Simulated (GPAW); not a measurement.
Input of a GPAW 26.7.0 run:

Contents of run.py:

```python
from ase import Atoms
from ase.calculators.mixing import SumCalculator
from ase.filters import FrechetCellFilter
from ase.io import write
from ase.optimize import BFGS
from dftd3.ase import DFTD3
from gpaw import GPAW, PW

atoms = Atoms(['Ag'],
              cell=[[0.0, 2.04275, 2.04275],
                    [2.04275, 0.0, 2.04275],
                    [2.04275, 2.04275, 0.0]],
              scaled_positions=[[0.0, 0.0, 0.0]],
              pbc=True)

calc = GPAW(mode=PW(600),
            xc='revPBE',
            kpts={'size': (11, 11, 11), 'gamma': True},
            occupations={'name': 'fermi-dirac', 'width': 0.05},
            nbands=18,
            convergence={'density': 1e-05, 'forces': 0.0001},
            maxiter=150,
            txt='gpaw.txt')
atoms.calc = SumCalculator([calc, DFTD3(method='revpbe', damping='d3bj')])
opt = BFGS(FrechetCellFilter(atoms), trajectory='relax.traj', logfile='-')
done = opt.run(fmax=0.02, steps=40)
calc.write('gs.gpw')
write('result.traj', atoms)
print('Converged:', done)
print('Cell:', atoms.cell.cellpar().round(4))
print('Volume:', round(atoms.get_volume(), 4))
print(atoms.get_scaled_positions().round(5))
```

Potentials or basis: the program's PAW data sets (release 1.2.1) made for this functional, pw.

Command:

```sh
$ OMP_NUM_THREADS=1 python run.py
```

Question: Predict the dispersion energy per atom.

Answer: -1.168 eV.

Question: Estimate the space group after relaxing (to 0.05 Å).

Answer: Fm-3m (No. 225).

Question: Estimate the band gap on the k mesh.

Answer: None (metal or under the smearing width).

Step by step:
```
step  energy change (eV)  largest force (eV/Å)  pressure (GPa)  volume (Å³)
   1              0.0000                0.0000           -3.65        17.05
   2             -0.0051                0.0000           -1.97        16.77
   3             -0.0071                0.0000            0.15        16.46
```

Caveat: the real-space grid changes only in steps as the cell moves; pairwise dispersion overbinds metals, which lowers pressure and volume.

Timing: the revPBE+D3(BJ) cell relaxation behind this took 42 s of wall time on one thread of Arm Neoverse V1. The host was shared with other jobs, which can slow a run.
